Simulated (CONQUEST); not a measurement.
The system is HgS (Metacinnabar).

```
Hg S
1.0
     4.13778    0.00000    0.00000
     0.00000    4.13778    0.00000
     0.00000    0.00000    5.85170
Hg S
2 2
Cartesian
  2.0432 2.0817 2.9402
  4.1121 0.0128 0.0143
  0.0253 2.0659 1.4381
  2.0942 4.1348 4.3639
```

The cell isn't the ideal one: atoms moved at random, drawn with an rms of 0.05 Å.

Base run:

| Quantity | Value |
| --- | --- |
| Program | CONQUEST 1.3 |
| Functional | PBE |
| Potentials or basis | PseudoDojo NC PBE, DZP, grid cutoff 120 Ha |
| k mesh | 7 × 7 × 5 |
| Occupations | fermi-dirac, width 0.05 eV |
| Spin | no spin polarisation |

Its results: band gap on the k mesh none (metal or under the smearing width); pressure 5.3 GPa; largest force 0.246 eV/Å.

The run is repeated on the same cell with these changes: potentials or basis from PseudoDojo NC PBE, DZP, grid cutoff 120 Ha to PseudoDojo NC PBE, SZP, grid cutoff 120 Ha. What comes out?

Band gap on the k mesh none (metal or under the smearing width); pressure 6.6 GPa; largest force 0.301 eV/Å.

Caveats: the box holds several primitive cells, so bands are folded and the points are those of the box's own zone; the basis of atomic orbitals isn't converged, which shifts pressures, moduli and gaps; the atomic basis is small (some runs).

Time and hardware: of two timed runs behind this (PBE single point), the shorter took 13 s of wall time and the longer 29 s, on one thread of Intel Xeon 6975P-C (Granite Rapids) or Intel Xeon Platinum 8488C (Sapphire Rapids). Launch command: `Conquest`. The hosts were shared with other jobs.
